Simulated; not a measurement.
**MgPd: what relativity and spin–orbit coupling change**

```xyz
2
Lattice="3.1600 0.0000 0.0000 0.0000 3.1600 0.0000 0.0000 0.0000 3.1600" Properties=species:S:1:pos:R:3 pbc="T T T"
Mg    0.0000    0.0000    0.0000
Pd    1.5800    1.5800    1.5800
```

Atoms are numbered in the order listed.

The cell is COD entry 1538006, as deposited and not checked against the literature; nothing was relaxed.

Spin polarisation is left out, and whether a magnetic state lies lower isn't shown here.

One fixed cell is solved with PBE by LAPW (all electrons) under different relativistic treatments. Pressure is positive in compression.

Settings: a Γ-centred 12×12×12 k mesh, Fermi–Dirac smearing of 0.03 eV, basis error target 1 meV/atom, no spin polarisation.

| setting | P (GPa) |
| --- | --- |
| scalar-relativistic | 2.37 |
| non-relativistic | ? |
| with spin–orbit coupling | 2.35 |
| scalar-relativistic, inner shells corrected to Dirac | 2.38 |

(1) What belongs in the row "non-relativistic", column "P (GPa)"?

Answers

(1) 6.14.

Timing: 4 timed runs behind this (inputs of 2 atoms) took 14 s to 2.3 min of wall time each, on one thread of Arm Neoverse V1 (where recorded). Some hosts were shared with other jobs. The program was a development build.
